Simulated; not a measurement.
Stationary points along a deformation path in MgCl$_{2}$

These are results of DFT LDA, scalar-relativistic, plane waves, PAW, not measurements. Cutoff 420 eV, Γ-centred 6×6×6 k-points, Gaussian smearing of 0.05 eV. No spin polarisation. Energies are free energies at this smearing, counted from the undisturbed cell; pressure is positive in compression.

The starting cell (as given, not relaxed at this level; it stands at -2.4 GPa; this form isn't the usual structure):

```yaml
crystal:
  lattice:
    - [3.93348, 0.00000, 0.00000]
    - [0.00000, 3.93348, 0.00000]
    - [0.00000, 0.00000, 5.66434]
  atoms:
    - { symbol: Mg, position: [0.50000, 0.50000, 0.00000] }
    - { symbol: Cl, position: [0.00000, 0.50000, 0.23497] }
    - { symbol: Cl, position: [0.50000, 0.00000, 0.76503] }
```

The cell holds layers and no dispersion correction was added, so their binding is poorly described.

At fixed volume and fractional coordinates, lengths along (0.000, 0.000, 1.000) are scaled against those across it; ρ is that ratio over its starting value. V = 29.213 Å³/atom. Δσ is the stress along the axis less the mean stress across it (compression positive).

```
    ρ  ΔE (meV/atom)  Δσ (GPa) space group
0.800           45.0      2.71        P-4m2
0.850           27.2      2.13        P-4m2
0.920           10.1      1.41        P-4m2
0.960            3.9      1.00        P-4m2
1.000            0.0      0.56        P-4m2
1.050           -1.5     -0.05        P-4m2
1.100            0.6     -0.74        P-4m2
1.200           17.0     -2.44        P-4m2
1.300           50.7     -4.61        P-4m2
```

Q: How does the stress give the slope of the energy, and where is the energy stationary?

A: Along the path d ln(length) is 2/3 d ln ρ on the axis and −1/3 d ln ρ across it, so dE/d ln ρ = −(2/3) V Δσ: the energy falls with ρ where Δσ is positive. Δσ vanishes or changes sign between ρ = 1.000 and 1.050, a minimum (near 1.05 by linear interpolation). Pairs of stationary points between two samples would go unseen, and could change a minimum read from distant neighbours into a maximum.

Q: Integrate that slope from ρ = 1 to 0.850 by the trapezoid rule.

A: With V/N in Å³ and 1 eV/Å³ = 160.2 GPa the slopes at ρ = 1.000, 0.960, 0.920, 0.850 are -67, -121, -172, -259 meV/atom per unit of ln ρ. The steps add 3.8 + 6.2 + 17.1 = 27.1 meV/atom, against 27.2 from the energies; the trapezoid rule misses the curvature of the slope within each step.

Q: Is the start the lowest point of the path?

A: No: ρ = 1.050 lies 1.5 meV/atom lower, with no sampled rise above the start on the way. Volume and inner coordinates are held, so a relaxed structure there would lie lower still.

Forces appear on the atoms along this scan, and letting them relax would lower the energy and soften the response.

Run times: 9 of the runs behind this (LDA single point; inputs of 3 atoms) needed 8 to 9 s of wall time each (median 8.7 s), on one thread (processor not recorded). The program was a development build.
